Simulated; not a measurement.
## RbLi7Si2O8: field gradients at two levels of theory

Cell: a computed structure from the Materials Project (it need not be an observed phase).

```cif
data_RbLi7Si2O8
_symmetry_space_group_name_H-M 'C2/m'
_symmetry_Int_Tables_number 12
_cell_length_a 15.7583
_cell_length_b 6.4096
_cell_length_c 7.8293
_cell_angle_alpha 90.000
_cell_angle_beta 90.517
_cell_angle_gamma 90.000
loop_
_atom_site_label
_atom_site_type_symbol
_atom_site_symmetry_multiplicity
_atom_site_Wyckoff_symbol
_atom_site_fract_x
_atom_site_fract_y
_atom_site_fract_z
Rb Rb 4 i 0.2448 0.0000 0.4695
Li3 Li 8 j 0.4329 0.2457 0.3686
Li6 Li 4 i 0.9323 0.0000 0.7130
Li7 Li 8 j 0.3152 0.7578 0.8704
Li10 Li 2 b 0.5000 0.0000 0.0000
Li12 Li 4 i 0.6423 0.0000 0.8646
Li16 Li 2 a 0.0000 0.0000 0.0000
Si17 Si 4 i 0.4294 0.0000 0.7073
Si19 Si 4 i 0.8534 0.0000 0.1400
O21 O 4 i 0.8722 0.0000 0.9317
O22 O 8 j 0.5982 0.7831 0.3937
O23 O 4 i 0.9478 0.0000 0.2365
O24 O 4 i 0.4675 0.0000 0.2501
O25 O 8 j 0.6964 0.2828 0.8062
O26 O 4 i 0.6160 0.0000 0.1021
```

One atom of each set is listed; the run and its k-mesh use a cell of 36 atoms with edges of 8.51, 8.51, 7.83 Å.

First run. The numbers come from a DFT calculation (PBE, plane waves and PAW, scalar-relativistic, 420 eV cutoff, Γ-centred 4×4×3 k-points, Fermi–Dirac smearing 0.02 eV).

```
site  V_zz (10²¹ V/m²)     η
  Rb              2.48  0.37
 Li3              0.32  0.41
 Li6             -0.12  0.66
 Li7              0.33  0.34
Li10              0.41  0.15
Li16              0.38  0.18
Si17              0.99  0.90
Si19             -1.03  0.66
 O21              4.61  0.49
 O22              4.76  0.26
 O23              4.44  0.53
 O24              4.84  0.25
 O25              4.68  0.26
 O26              4.70  0.27
```

Second run. The same atoms and settings, except that the functional is r2SCAN and the cutoff is 500 eV.

(1) Given the first result, estimate the second.

## Answers

(1) 

| site | V_zz | η | change of V_zz |
| --- | --- | --- | --- |
| Rb | 2.30 | 0.42 | -0.18 |
| Li3 | 0.32 | 0.42 | 0.00 |
| Li6 | -0.12 | 0.61 | 0.00 |
| Li7 | 0.33 | 0.35 | 0.00 |
| Li10 | 0.40 | 0.14 | -0.01 |
| Li16 | 0.37 | 0.18 | -0.01 |
| Si17 | 1.00 | 0.90 | +0.01 |
| Si19 | -1.03 | 0.66 | 0.00 |
| O21 | 4.59 | 0.51 | -0.02 |
| O22 | 4.78 | 0.28 | +0.02 |
| O23 | 4.41 | 0.55 | -0.03 |
| O24 | 4.83 | 0.26 | -0.01 |
| O25 | 4.67 | 0.28 | -0.01 |
| O26 | 4.68 | 0.28 | -0.02 |

The largest change of V_zz is on Rb, from 2.48 to 2.30. In per cent, |V_zz| changes by -7 on Rb, 0 on Si, -1 to 0 on O (all sites that start above 0.5). The table leaves out 1 of the 15 sites, with |V_zz| up to 0.10; their tensors move by 0.01 at most along any direction. The statements above cover all sites.

Without spin–orbit coupling (the program notes it for Rb) the gradients can shift by some per cent, and by up to a factor of two, as the program warns. With these PAW files V_zz is typically within 2 to 3 % of all-electron values, but misses above 10 % occur on Li.
For the second run: The largest force is 0.5 eV/Å, so the atoms aren't at the calculated equilibrium and relaxing them would move these values.

Cost: of two timed runs behind this (inputs of 36 atoms), the shorter took 1.9 min of wall time and the longer 3.1 min, on one thread of Arm Neoverse V2. Launch command: `dft run input.yaml --threads 1 --pin off --max-ram 2560MiB --backend cpu --events-out ev --progress --plain --runs-dir out`. The hosts were shared with other jobs. The program was a development build.
